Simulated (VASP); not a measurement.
# ScS: relaxation of cell and atoms with LDA

ScS:

```
Sc S
1.0
     0.00000    2.55221    2.55221
     2.55221    0.00000    2.55221
     2.55221    2.55221    0.00000
Sc S
1 1
Direct
  0.50000 0.50000 0.50000
  0.00000 0.00000 0.00000
```

```yaml
Program: VASP 6.6.1
Task: relaxation of cell and atoms
Functional: LDA
Potentials_or_basis: VASP PAW LDA potentials, release 64 (Sc_sv, S)
Cutoff: 350 eV
k_mesh: 8 × 8 × 8
Occupations: gaussian, width 0.1 eV
Spin: no spin polarisation
Further_INCAR_settings: ALGO = Normal; EDIFF = 1e-07; IBRION = 2; EDIFFG = -0.002; NSW = 80; ISIF = 3
```

```
Relaxed volume                         : 16.62 Å³/atom
Relaxed cell                           : a = 3.609 Å, b = 3.609 Å, c = 3.609 Å, α = 60.00°, β = 60.00°, γ = 60.00°
Space group after relaxing (to 0.05 Å) : Fm-3m (No. 225)
Energy gained by relaxing              : 0.0 meV/atom
Ionic steps                            : 3
Pressure after relaxing                : 0.0 GPa
Band gap on the k mesh                 : none (metal or under the smearing width)
```

Final structure:
```
Sc S
1.0
     0.00000    2.55185    2.55185
     2.55185    0.00000    2.55185
     2.55185    2.55185    0.00000
Sc S
1 1
Cartesian
  2.5518 2.5518 2.5518
  0.0000 0.0000 0.0000
```

Levels at points of the mesh, in eV from the Fermi level:
```
           k point  band 6  band 7  band 8  band 9  band 10  band 11  band 12
(0.00, 0.00, 0.00)   -2.84   -2.84   -2.84   -0.37    -0.37    -0.37     0.17
(0.50, 0.00, 0.00)   -7.65   -5.06   -5.06    1.87     1.87     2.17     2.48
(0.50, 0.50, 0.00)   -6.39   -4.14   -4.14   -2.36     1.10     2.45     2.45
```

Run time: 5 s on 1 thread of Intel(R) Xeon(R) 6975P-C (Granite Rapids) (shared host), peak memory 0.12 GiB.
